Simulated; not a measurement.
This run on YC2 needs a look.

The input input.yaml:

```yaml
crystal:
  lattice:
    - [-3.47435592, 3.47435592, 5.84700153]
    - [3.47435592, -3.47435592, 5.84700153]
    - [3.47435592, 3.47435592, -5.84700153]
  atoms:
    - { symbol: "Y", position: [0.0, 0.0, 0.0] }
    - { symbol: C, position: [0.6049, 0.6049, 0.0] }
    - { symbol: C, position: [0.3951, 0.3951, 0.0] }
hamiltonian:
  xc: r2scan
  pseudopotentials: { kind: paw }
kpoints:
  mp_grid: { grid: [10, 10, 10] }
  band_path:
    path:
      - [[0.0, 0.0, 0.0], [0.0, 0.0, 0.5], [-0.1765436914, 0.1765436914, 0.5], [-0.3382718457, 0.3382718457, 0.3382718457], [0.0, 0.0, 0.0], [0.5, 0.5, -0.5], [0.3382718457, 0.6617281543, -0.3382718457], [0.0, 0.5, 0.0], [0.25, 0.25, 0.25], [0.5, 0.5, -0.1765436914], [0.5, 0.5, -0.5]]
      - [[0.0, 0.0, 0.5], [0.25, 0.25, 0.25]]
    npoints: 14
scf:
  occupations: { method: fermi_dirac, width: 0.05 }
  n_extra_bands: 7
  max_iter: 100
output:
  forces: true
  stress: true
  eigenvalues: true
  fatbands: false
```

Potentials or basis: built-in PAW.

Launch:

```sh
$ dft run input.yaml --threads 2 --pin off --max-ram 5632MiB --backend cpu --events-out ev --progress --plain --runs-dir out
```

Output:

```text
Warning: RAYON_NUM_THREADS=2 ignored (pool sized by the plan → 2); use --threads N
scf.n_extra_bands = 7 over 10 filled bands (N_el = 19.0): the run solves 17 bands
Engine: dft, aarch64-unknown-linux-gnu
Pseudopotentials: kind: paw
Pseudopotential: Y, paw, valence charge 11, recommended cutoff 500 eV (meta_gga), Y.paw
Pseudopotential: C, paw, valence charge 4, recommended cutoff 500 eV (meta_gga), C.paw
Functional definition: r2SCAN
  parameter k0 = 0.174
  parameter k1 = 0.065
[... 21 lines left out ...]
SCF iter   2: F=—  HF=-4344.087294 eV  |F-HF|=—  |Δ(HF+E_count)|=    1.57e0  Δρ=1.40e-2  dr2=2.01e0  dr2_τ=7.65e-2  ethr=1.77e-3  ⟨swp⟩=3.0  Hψ=4728  notcnv=0  defer=12
SCF iter   3: F=—  HF=-4344.176941 eV  |F-HF|=—  |Δ(HF+E_count)|=   8.96e-2  Δρ=5.96e-3  dr2=1.21e-1  dr2_τ=1.50e-2  ethr=1.77e-3  ⟨swp⟩=2.0  Hψ=3508  notcnv=0
SCF iter   4: F=—  HF=-4344.225420 eV  |F-HF|=—  |Δ(HF+E_count)|=   4.85e-2  Δρ=2.92e-3  dr2=6.17e-2  dr2_τ=4.62e-3  ethr=6.39e-4  ⟨swp⟩=2.5  Hψ=3308  notcnv=0
SCF iter   5: F=—  HF=-4344.240525 eV  |F-HF|=—  |Δ(HF+E_count)|=   1.51e-2  Δρ=4.01e-3  dr2=1.87e-1  dr2_τ=7.81e-3  ethr=3.25e-4  ⟨swp⟩=3.0  Hψ=3274  notcnv=0  recentre
SCF iter   6: F=—  HF=-4344.229660 eV  |F-HF|=—  |Δ(HF+E_count)|=   1.09e-2  Δρ=1.17e-3  dr2=8.70e-3  dr2_τ=5.97e-5  ethr=3.25e-4  ⟨swp⟩=1.7  Hψ=1894  notcnv=0
SCF iter   7: F=—  HF=-4344.234764 eV  |F-HF|=—  |Δ(HF+E_count)|=   5.10e-3  Δρ=2.87e-3  dr2=9.24e-2  dr2_τ=2.45e-3  ethr=4.58e-5  ⟨swp⟩=1.9  Hψ=2161  notcnv=0  recentre
SCF iter   8: F=—  HF=-4344.233800 eV  |F-HF|=—  |Δ(HF+E_count)|=   9.64e-4  Δρ=2.29e-3  dr2=5.81e-2  dr2_τ=1.76e-3  ethr=4.58e-5  ⟨swp⟩=2.0  Hψ=2652  notcnv=0
SCF iter   9: F=—  HF=-4344.230525 eV  |F-HF|=—  |Δ(HF+E_count)|=   3.27e-3  Δρ=4.76e-5  dr2=1.39e-5  dr2_τ=9.99e-7  ethr=4.58e-5  ⟨swp⟩=1.5  Hψ=2018  notcnv=0
SCF iter  10: F=—  HF=-4344.230499 eV  |F-HF|=—  |Δ(HF+E_count)|=   2.61e-5  Δρ=5.57e-5  dr2=2.65e-5  dr2_τ=7.01e-7  ethr=7.33e-8  ⟨swp⟩=2.1  Hψ=3262  notcnv=0
SCF iter  11: F=—  HF=-4344.230499 eV  |F-HF|=—  |Δ(HF+E_count)|=   1.60e-7  Δρ=1.35e-5  dr2=1.59e-6  dr2_τ=4.16e-8  ethr=7.33e-8  ⟨swp⟩=1.0  Hψ=1738  notcnv=0
SCF iter  12: F=—  HF=-4344.230499 eV  |F-HF|=—  |Δ(HF+E_count)|=   3.77e-7  Δρ=1.06e-5  dr2=9.75e-7  dr2_τ=3.05e-8  ethr=8.35e-9  ⟨swp⟩=2.4  Hψ=2532  notcnv=0
```

How did it end, and where is the flaw?

The run was cut off at its time limit. The input holds a flaw that was put in on purpose: a lattice typed in bohr.

The r2SCAN band structure behind this (3 atoms in its input) was stopped at its time limit after 40 s of wall time on 2 threads of Arm Neoverse V2, with a peak memory of 1.6 GiB. The host was shared, so the time is rough. The program was a development build.
